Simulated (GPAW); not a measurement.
Runs of GPAW 26.7.0 on ZnPt. The structure is tetragonal, space group P4/mmm (No. 123). Conventional cell: a = 2.864 Å, b = 2.864 Å, c = 3.510 Å, α = 90.00°, β = 90.00°, γ = 90.00°. Around Pt (site symmetry 4/mmm) lie 8 Zn at 2.68 Å and 4 Pt at 2.86 Å. Zn (site symmetry 4/mmm) has 8 Pt at 2.68 Å and 4 Zn at 2.86 Å as nearest neighbours. 

| level | potentials or basis | eigensolver | pressure (GPa) |
| --- | --- | --- | --- |
| PBEsol | PAW data sets generated in the run's folder for this functional, pw | - | -5.9 |
| BLYP | PAW data sets generated in the run's folder for this functional, pw | davidson | (a) |
| revPBE | the program's PAW data sets (release 1.2.1) made for this functional, pw | - | (b) |
| RPBE | the program's PAW data sets (release 1.2.1) made for this functional, pw | - | 6.9 |
| LDA | the program's PAW data sets (release 1.2.1) made for this functional, pw | - | -11.4 |

Alike in all rows: task band structure; no spin polarisation; cell as given; k mesh 9 × 9 × 8; cutoff (eV) 600; smearing fermi-dirac 0.05 eV.

**Question.** Estimate the missing entries.

**Answer.** (a) 12.1; (b) 5.6.

Runs at the PBE level aren't shown here.

Wall-clock times with 2 atoms in the input: LDA band structure, 41 s; BLYP band structure, 46 s; revPBE band structure, 46 s; RPBE band structure, 47 s; PBEsol band structure, 48 s. They ran on one thread of Arm Neoverse V2. The times give a sense of scale, and aren't a controlled comparison. The hosts were shared with other jobs, which can slow a run.
